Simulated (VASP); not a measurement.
# BaO2 (I4/mmm) in VASP: settings compared, part 2 of 2

VASP 6.6.1.

## Step 4: Band structure, revPBE

The input, POSCAR:

```
BaO2
1.0
   -1.9008000000      1.9008000000      3.3893000000
    1.9008000000     -1.9008000000      3.3893000000
    1.9008000000      1.9008000000     -3.3893000000
Ba O
1 2
Direct
    0.0000000000      0.0000000000      0.0000000000
    0.6093000000      0.6093000000      0.0000000000
    0.3907000000      0.3907000000      0.0000000000
```

The input, INCAR.step1:

```
PREC     = Accurate       # precision mode
ENCUT    = 520            # plane-wave cutoff, eV
EDIFF    = 1E-7           # SCF threshold, eV
ISMEAR   = -1             # smearing method
SIGMA    = 0.05           # smearing width, eV
LREAL    = False          # projectors in reciprocal space
LASPH    = True           # aspherical terms in the spheres
NELM     = 80             # most SCF steps
ALGO     = Fast           # electronic algorithm
ISIF     = 2              # what is computed and relaxed
LWAVE    = False          # write WAVECAR
LCHARG   = True           # write CHGCAR
GGA      = RE             # functional
NBANDS   = 18             # bands
```

The input, KPOINTS.step1:

```
Automatic mesh
0
Gamma
  10 10 10
```

The input, INCAR.step2:

```
PREC     = Accurate       # precision mode
ENCUT    = 520            # plane-wave cutoff, eV
EDIFF    = 1E-7           # SCF threshold, eV
ISMEAR   = 0              # smearing method
SIGMA    = 0.05           # smearing width, eV
LREAL    = False          # projectors in reciprocal space
LASPH    = True           # aspherical terms in the spheres
NELM     = 80             # most SCF steps
ALGO     = Fast           # electronic algorithm
ISIF     = 2              # what is computed and relaxed
LWAVE    = False          # write WAVECAR
LCHARG   = False          # write CHGCAR
GGA      = RE             # functional
NBANDS   = 18             # bands
ICHARG   = 11             # starting density
```

The input, KPOINTS.step2:

```
path GXYSGZS1NPY1Z,XP
20
line-mode
reciprocal
 0.0000000000  0.0000000000  0.0000000000  G
 0.0000000000  0.0000000000  0.5000000000  X

 0.0000000000  0.0000000000  0.5000000000  X
-0.1572616499  0.1572616499  0.5000000000  Y

-0.1572616499  0.1572616499  0.5000000000  Y
-0.3286308249  0.3286308249  0.3286308249  S

-0.3286308249  0.3286308249  0.3286308249  S
 0.0000000000  0.0000000000  0.0000000000  G

 0.0000000000  0.0000000000  0.0000000000  G
 0.5000000000  0.5000000000 -0.5000000000  Z

 0.5000000000  0.5000000000 -0.5000000000  Z
 0.3286308249  0.6713691751 -0.3286308249  S1

 0.3286308249  0.6713691751 -0.3286308249  S1
 0.0000000000  0.5000000000  0.0000000000  N

 0.0000000000  0.5000000000  0.0000000000  N
 0.2500000000  0.2500000000  0.2500000000  P

 0.2500000000  0.2500000000  0.2500000000  P
 0.5000000000  0.5000000000 -0.1572616499  Y1

 0.5000000000  0.5000000000 -0.1572616499  Y1
 0.5000000000  0.5000000000 -0.5000000000  Z

 0.0000000000  0.0000000000  0.5000000000  X
 0.2500000000  0.2500000000  0.2500000000  P
```

Started as:

```bash
> cat potpaw_PBE.64/Ba_sv/POTCAR potpaw_PBE.64/O/POTCAR > POTCAR
> cp INCAR.step1 INCAR
> cp KPOINTS.step1 KPOINTS
> mpirun -np 1 vasp_std > vasp.out
> cp INCAR.step2 INCAR
> cp KPOINTS.step2 KPOINTS
> mpirun -np 1 vasp_std > vasp.out
```

It converged, with:

- Band gap on the k mesh: 2.27 eV, direct
- Band gap along the path: 2.27 eV, direct

Levels at the corners of the path, in eV from the valence-band top:
| point | band 8 | band 9 | band 10 | band 11 | band 12 | band 13 | band 14 | band 15 |
| --- | --- | --- | --- | --- | --- | --- | --- | --- |
| Γ | -3.49 | -3.49 | -1.17 | -1.17 | 3.41 | 4.84 | 5.24 | 7.27 |
| X | -3.22 | -3.14 | -2.26 | -0.24 | 4.96 | 6.42 | 6.59 | 7.95 |
| X | -3.22 | -3.14 | -2.26 | -0.24 | 4.96 | 6.42 | 6.59 | 7.95 |
| Y | -4.02 | -3.31 | -1.53 | -0.18 | 4.83 | 6.05 | 6.87 | 7.41 |
| Y | -4.02 | -3.31 | -1.53 | -0.18 | 4.83 | 6.05 | 6.87 | 7.41 |
| S | -4.40 | -4.31 | -0.27 | -0.17 | 4.60 | 4.61 | 5.73 | 7.69 |
| S | -4.40 | -4.31 | -0.27 | -0.17 | 4.60 | 4.61 | 5.73 | 7.69 |
| Γ | -3.49 | -3.49 | -1.17 | -1.17 | 3.41 | 4.84 | 5.24 | 7.27 |
| Γ | -3.49 | -3.49 | -1.17 | -1.17 | 3.41 | 4.84 | 5.24 | 7.27 |
| Z | -3.48 | -3.48 | 0.00 | 0.00 | 2.27 | 4.46 | 6.06 | 7.98 |
| Z | -3.48 | -3.48 | 0.00 | 0.00 | 2.27 | 4.46 | 6.06 | 7.98 |
| S1 | -4.40 | -4.31 | -0.27 | -0.17 | 4.60 | 4.61 | 5.73 | 7.69 |
| S1 | -4.40 | -4.31 | -0.27 | -0.17 | 4.60 | 4.61 | 5.73 | 7.69 |
| N | -4.72 | -4.59 | -0.44 | -0.32 | 3.19 | 5.06 | 6.07 | 7.19 |
| N | -4.72 | -4.59 | -0.44 | -0.32 | 3.19 | 5.06 | 6.07 | 7.19 |
| P | -3.27 | -3.27 | -1.17 | -1.17 | 3.55 | 6.58 | 6.58 | 6.62 |
| P | -3.27 | -3.27 | -1.17 | -1.17 | 3.55 | 6.58 | 6.58 | 6.62 |
| Y1 | -4.02 | -3.31 | -1.53 | -0.18 | 4.83 | 6.05 | 6.87 | 7.41 |
| Y1 | -4.02 | -3.31 | -1.53 | -0.18 | 4.83 | 6.05 | 6.87 | 7.41 |
| Z | -3.48 | -3.48 | 0.00 | 0.00 | 2.27 | 4.46 | 6.06 | 7.98 |
| X | -3.22 | -3.14 | -2.26 | -0.24 | 4.96 | 6.42 | 6.59 | 7.95 |
| P | -3.27 | -3.27 | -1.17 | -1.17 | 3.55 | 6.58 | 6.58 | 6.62 |

Caveat: the log is that of the step along the path at fixed density, whose energy, stress, charges and moments have no meaning; the PAW data sets were made with another functional, which shifts forces and pressure a little; spin-orbit coupling is left out, which moves the levels of the heavy elements.

## Step 5: Band structure, BLYP

POSCAR is that of step 4.

The input, INCAR.step1:

```
SYSTEM = BaO2
PREC = Accurate
ENCUT = 520
EDIFF = 1E-6
ISMEAR = -1
SIGMA = 0.05
LREAL = .FALSE.
LASPH = .TRUE.
NELM = 80
ALGO = Normal
ISIF = 2
LWAVE = .FALSE.
LCHARG = .TRUE.
GGA = B5
ALDAX = 1.0
AGGAX = 1.0
AGGAC = 1.0
ALDAC = 0.0
```

The input, KPOINTS.step1:

```
Automatic mesh
0
G
  10 10 10
  0 0 0
```

The input, INCAR.step2:

```
SYSTEM = BaO2
PREC = Accurate
ENCUT = 520
EDIFF = 1E-6
ISMEAR = 0
SIGMA = 0.05
LREAL = .FALSE.
LASPH = .TRUE.
NELM = 80
ALGO = Normal
ISIF = 2
LWAVE = .FALSE.
LCHARG = .FALSE.
GGA = B5
ALDAX = 1.0
AGGAX = 1.0
AGGAC = 1.0
ALDAC = 0.0
ICHARG = 11
```

KPOINTS.step2, as its differences from that of step 4:

```diff
@@ -1,3 +1,3 @@
 path GXYSGZS1NPY1Z,XP
-20
+10
 line-mode
```

Potentials or basis: VASP PAW PBE potentials, release 64 (Ba_sv, O).

Started as:

```bash
> cat potpaw_PBE.64/Ba_sv/POTCAR potpaw_PBE.64/O/POTCAR > POTCAR
> cp INCAR.step1 INCAR
> cp KPOINTS.step1 KPOINTS
> mpirun -np 1 vasp_std > vasp.out
> cp INCAR.step2 INCAR
> cp KPOINTS.step2 KPOINTS
> mpirun -np 1 vasp_std > vasp.out
```

OUTCAR:

```text
SYSTEM = BaO2
   PREC = Accurate
   ENCUT = 520
   EDIFF = 1E-6
   ISMEAR = 0
   LREAL = .FALSE.
   LASPH = .TRUE.
   NELM = 80
   ISIF = 2
   GGA = B5
   ICHARG = 11

 ion  position               nearest neighbor table
   1  0.000  0.000  0.000-   2 2.65   3 2.65   2 2.79   2 2.79   2 2.79   3 2.79   3 2.79   3 2.79
                             2 2.79   3 2.79
   2  0.609  0.609  0.000-   3 1.48   1 2.65   1 2.79   1 2.79   1 2.79   1 2.79
   3  0.391  0.391  0.000-   2 1.48   1 2.65   1 2.79   1 2.79   1 2.79   1 2.79

  LATTYP: Found a body centered tetragonal cell.
 ALAT       =     3.8016000000
 C/A-ratio  =     1.7830913300

  Lattice vectors:

 A1 = (  -1.9008000000,   1.9008000000,   3.3893000000)
 A2 = (   1.9008000000,  -1.9008000000,   3.3893000000)
 A3 = (   1.9008000000,   1.9008000000,  -3.3893000000)

Analysis of symmetry for initial positions (statically):
=====================================================================
 Subroutine PRICEL returns:
 Original cell was already a primitive cell.

 Routine SETGRP: Setting up the symmetry group for a
 body centered tetragonal supercell.

 Subroutine GETGRP returns: Found 16 space group operations
 (whereof 16 operations were pure point group operations)
 out of a pool of 16 trial point group operations.

[... 171 lines left out ...]
      4      -8.1365      2.00000
      5      -8.1264      2.00000
      6      -8.1264      2.00000
      7      -3.3536      2.00000
      8      -0.6093      2.00000
      9      -0.6093      2.00000
     10       1.6631      2.00000
     11       1.6631      2.00000
     12       6.2888      0.00000
     13       7.7647      0.00000
     14       8.0344      0.00000
[... 401 lines left out ...]
      2     -17.9907      2.00000
      3     -12.1379      2.00000
      4      -8.9763      2.00000
      5      -8.2434      2.00000
      6      -7.6965      2.00000
      7      -2.6400      2.00000
      8      -1.5112      2.00000
      9      -0.6272      2.00000
     10       1.8098      2.00000
     11       2.6897      2.00000
     12       7.5533      0.00000
     13       8.6128      0.00000
     14       8.7824      0.00000
     15      10.5986      0.00000

 [... further k-points ...]
[... 5 lines left out ...]
  --------------------------------------------------------------------------------------
  -------------------------------------------------------------------------------------
  Total        4.6876209      4.6876209      3.7502396      0.0000000     -0.0000000     -0.0000000
  in kB      153.3275568    153.3275568    122.6667171      0.0000000     -0.0000000     -0.0000000
  external PRESSURE =     143.1072769 kB  Pullay stress =       0.0000000 kB

 VOLUME and BASIS-vectors are now :
 -----------------------------------------------------------------------------
  energy-cutoff  :      520.00
  volume of cell :       48.98
      direct lattice vectors                 reciprocal lattice vectors
    -1.900800000  1.900800000  3.389300000     0.000000000  0.263047138  0.147523087
     1.900800000 -1.900800000  3.389300000     0.263047138  0.000000000  0.147523087
     1.900800000  1.900800000 -3.389300000     0.263047138  0.263047138  0.000000000

 POSITION                                       TOTAL-FORCE (eV/Angst)
 -----------------------------------------------------------------------------------
      0.00000      0.00000      0.00000         0.000000      0.000000     -0.000000
      0.00000      0.00000      4.13020        -0.000000     -0.000000      0.744962
      0.00000      0.00000      2.64840         0.000000      0.000000     -0.744962
 -----------------------------------------------------------------------------------
    total drift:                               -0.000000      0.000000     -0.000000

  FREE ENERGIE OF THE ION-ELECTRON SYSTEM (eV)
  ---------------------------------------------------
  free  energy   TOTEN  =       -16.1599490444 eV

  energy  without entropy=      -16.1599490444  energy(sigma->0) =      -16.15994904
```

OUTCAR.step1:

```text
SYSTEM = BaO2
   PREC = Accurate
   ENCUT = 520
   EDIFF = 1E-6
   ISMEAR = -1
   LREAL = .FALSE.
   LASPH = .TRUE.
[... 658 lines left out ...]
      0.00000      0.00000      0.00000         0.000000      0.000000      0.000000
      0.00000      0.00000      4.13020         0.000000      0.000000      0.790321
      0.00000      0.00000      2.64840        -0.000000     -0.000000     -0.790321
 -----------------------------------------------------------------------------------
    total drift:                                0.000000      0.000000     -0.000000

  FREE ENERGIE OF THE ION-ELECTRON SYSTEM (eV)
  ---------------------------------------------------
  free  energy   TOTEN  =       -16.4017724966 eV

  energy  without entropy=      -16.4017724965  energy(sigma->0) =      -16.40177250
```

OSZICAR.step1:

```text
N       E                     dE             d eps       ncg     rms          rms(c)
DAV:   1     0.136955813200E+03    0.13696E+03   -0.12075E+04  3060   0.139E+03
DAV:   2    -0.122556216659E+02   -0.14921E+03   -0.14553E+03  3980   0.276E+02
DAV:   3    -0.183028354374E+02   -0.60472E+01   -0.60348E+01  4178   0.635E+01
DAV:   4    -0.183933194934E+02   -0.90484E-01   -0.90469E-01  3975   0.683E+00
DAV:   5    -0.183954348270E+02   -0.21153E-02   -0.21153E-02  4312   0.733E-01    0.104E+01
DAV:   6    -0.164931435012E+02    0.19023E+01   -0.83778E+00  3669   0.200E+01    0.511E+00
DAV:   7    -0.164170940229E+02    0.76049E-01   -0.30341E-01  3841   0.486E+00    0.254E+00
DAV:   8    -0.164002283644E+02    0.16866E-01   -0.75993E-02  3935   0.292E+00    0.375E-01
DAV:   9    -0.164016600561E+02   -0.14317E-02   -0.97600E-03  3970   0.776E-01    0.128E-01
DAV:  10    -0.164017145808E+02   -0.54525E-04   -0.12249E-03  3824   0.270E-01    0.361E-02
DAV:  11    -0.164017731615E+02   -0.58581E-04   -0.13612E-04  3704   0.101E-01    0.144E-02
DAV:  12    -0.164017722364E+02    0.92513E-06   -0.24373E-05  4125   0.326E-02    0.243E-03
DAV:  13    -0.164017724966E+02   -0.26016E-06   -0.81247E-07  2741   0.926E-03
   1 F= -.16401772E+02 E0= -.16401772E+02  d E =-.950721E-10
```

Results:

| Quantity | Value |
| --- | --- |
| Band gap on the k mesh | 2.35 eV, direct |
| Band gap along the path | 2.35 eV, direct |

Levels at the corners of the path, in eV from the valence-band top:
| point | band 7 | band 8 | band 9 | band 10 | band 11 | band 12 | band 13 | band 14 | band 15 |
| --- | --- | --- | --- | --- | --- | --- | --- | --- | --- |
| Γ | -6.17 | -3.43 | -3.43 | -1.15 | -1.15 | 3.47 | 4.95 | 5.22 | 7.43 |
| X | -5.59 | -3.15 | -3.08 | -2.23 | -0.24 | 4.94 | 6.48 | 6.73 | 8.02 |
| X | -5.59 | -3.15 | -3.08 | -2.23 | -0.24 | 4.94 | 6.48 | 6.73 | 8.02 |
| Y | -5.50 | -3.95 | -3.24 | -1.51 | -0.18 | 4.82 | 6.12 | 6.96 | 7.55 |
| Y | -5.50 | -3.95 | -3.24 | -1.51 | -0.18 | 4.82 | 6.12 | 6.96 | 7.55 |
| S | -5.42 | -4.34 | -4.24 | -0.26 | -0.17 | 4.62 | 4.70 | 5.81 | 7.78 |
| S | -5.42 | -4.34 | -4.24 | -0.26 | -0.17 | 4.62 | 4.70 | 5.81 | 7.81 |
| Γ | -6.17 | -3.43 | -3.43 | -1.15 | -1.15 | 3.47 | 4.95 | 5.22 | 7.42 |
| Γ | -6.17 | -3.43 | -3.43 | -1.15 | -1.15 | 3.47 | 4.95 | 5.22 | 7.43 |
| Z | -5.20 | -3.42 | -3.42 | 0.00 | 0.00 | 2.35 | 4.47 | 6.16 | 8.13 |
| Z | -5.20 | -3.42 | -3.42 | 0.00 | 0.00 | 2.35 | 4.47 | 6.16 | 8.13 |
| S1 | -5.42 | -4.34 | -4.24 | -0.26 | -0.17 | 4.62 | 4.70 | 5.81 | 7.84 |
| S1 | -5.42 | -4.34 | -4.24 | -0.26 | -0.17 | 4.62 | 4.70 | 5.81 | 7.78 |
| N | -4.79 | -4.66 | -4.52 | -0.43 | -0.32 | 3.22 | 5.14 | 6.13 | 7.28 |
| N | -4.79 | -4.66 | -4.52 | -0.43 | -0.32 | 3.22 | 5.14 | 6.13 | 7.28 |
| P | -4.76 | -3.20 | -3.20 | -1.15 | -1.15 | 3.56 | 6.66 | 6.66 | 6.76 |
| P | -4.76 | -3.20 | -3.20 | -1.15 | -1.15 | 3.56 | 6.66 | 6.66 | 6.76 |
| Y1 | -5.50 | -3.95 | -3.24 | -1.51 | -0.18 | 4.82 | 6.12 | 6.96 | 7.55 |
| Y1 | -5.50 | -3.95 | -3.24 | -1.51 | -0.18 | 4.82 | 6.12 | 6.96 | 7.55 |
| Z | -5.20 | -3.42 | -3.42 | 0.00 | 0.00 | 2.35 | 4.47 | 6.16 | 8.13 |
| X | -5.59 | -3.15 | -3.08 | -2.23 | -0.24 | 4.94 | 6.48 | 6.73 | 8.02 |
| P | -4.76 | -3.20 | -3.20 | -1.15 | -1.15 | 3.56 | 6.66 | 6.66 | 6.76 |

Caveat: the log is that of the step along the path at fixed density, whose energy, stress, charges and moments have no meaning; the PAW data sets were made with another functional, which shifts forces and pressure a little; spin-orbit coupling is left out, which moves the levels of the heavy elements. As with any semilocal functional, this BLYP gap is likely too small.

## Step 6: The runs side by side

```csv
level,spin,k mesh,further INCAR settings,gap on the mesh (eV)
PBEsol,"SOC, no magnetisation",7 × 7 × 7,ALGO = Normal; EDIFF = 1e-06,-
RPBE,off,10 × 10 × 10,ALGO = Fast; EDIFF = 1e-07; NBANDS = 18,2.30
revPBE,off,10 × 10 × 10,ALGO = Fast; EDIFF = 1e-07; NBANDS = 18,2.27
BLYP,off,10 × 10 × 10,ALGO = Normal; EDIFF = 1e-06,2.35
```

Alike in all rows: task band structure; potentials or basis VASP PAW PBE potentials, release 64 (Ba_sv, O); cell as given; cutoff (eV) 520; smearing fermi-dirac 0.05 eV.

On the cell as given the gap runs from 2.27 eV (revPBE) to 2.35 eV (BLYP).

Caveats: the PAW data sets were made with another functional, which shifts forces and pressure a little; spin-orbit coupling is left out, which moves the levels of the heavy elements (some runs).

Absolute energies hang on the potentials; compare differences alone.
